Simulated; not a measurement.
## NbRu: levels with and without spin–orbit coupling

```xyz
2
Lattice="3.0000 0.0000 0.0000 0.0000 3.0000 0.0000 0.0000 0.0000 3.3800" Properties=species:S:1:pos:R:3 pbc="T T T"
Nb    0.0000    0.0000    0.0000
Ru    1.5000    1.5000    1.6900
```

Atoms are numbered in the order listed.

The cell comes from COD entry 1538200, which wasn't checked; take it as a given geometry.

Spin polarisation is left out, and whether a magnetic state lies lower isn't shown here.

Methods: DFT, PBE, all-electron LAPW, scalar-relativistic; DFT, PBE, all-electron LAPW, Dirac equation with spin-orbit coupling.

Sampling and basis: a Γ-centred 11×11×10 k mesh, Fermi–Dirac smearing of 0.05 eV, basis error target 0.5 meV/atom, no spin polarisation.

Levels between -8 and 2 eV, each run counted from its own valence-band top where it has a gap, else its Fermi level. Scalar levels are listed once for both spins; with the coupling every spinor state is counted. Levels near the edges of the range can cross them.

Q: At Γ (0.000, 0.000, 0.000) the scalar-relativistic levels are -7.50, -5.94, -5.68, -2.38 (×2), -1.37, 0.23, 1.72. What are they with spin–orbit coupling?

A: -7.50 (×2), -5.94 (×2), -5.69 (×2), -2.44 (×2), -2.33 (×2), -1.37 (×2), 0.24 (×2), 1.72 (×2).

Q: At Z (0.000, 0.000, 0.500) the scalar-relativistic levels are -4.56, -4.35, -3.97, -2.67, -1.66 (×2), -0.68, 0.20, 0.60 (×2). What are they with spin–orbit coupling?

A: -4.56 (×2), -4.36 (×2), -3.98 (×2), -2.67 (×2), -1.76 (×2), -1.58 (×2), -0.67 (×2), 0.22 (×2), 0.53 (×2), 0.66 (×2).

Time and hardware: of two timed runs behind this (inputs of 2 atoms), the shorter took 33 s of wall time and the longer 9.4 min, on one thread (processor not recorded). The program was a development build.
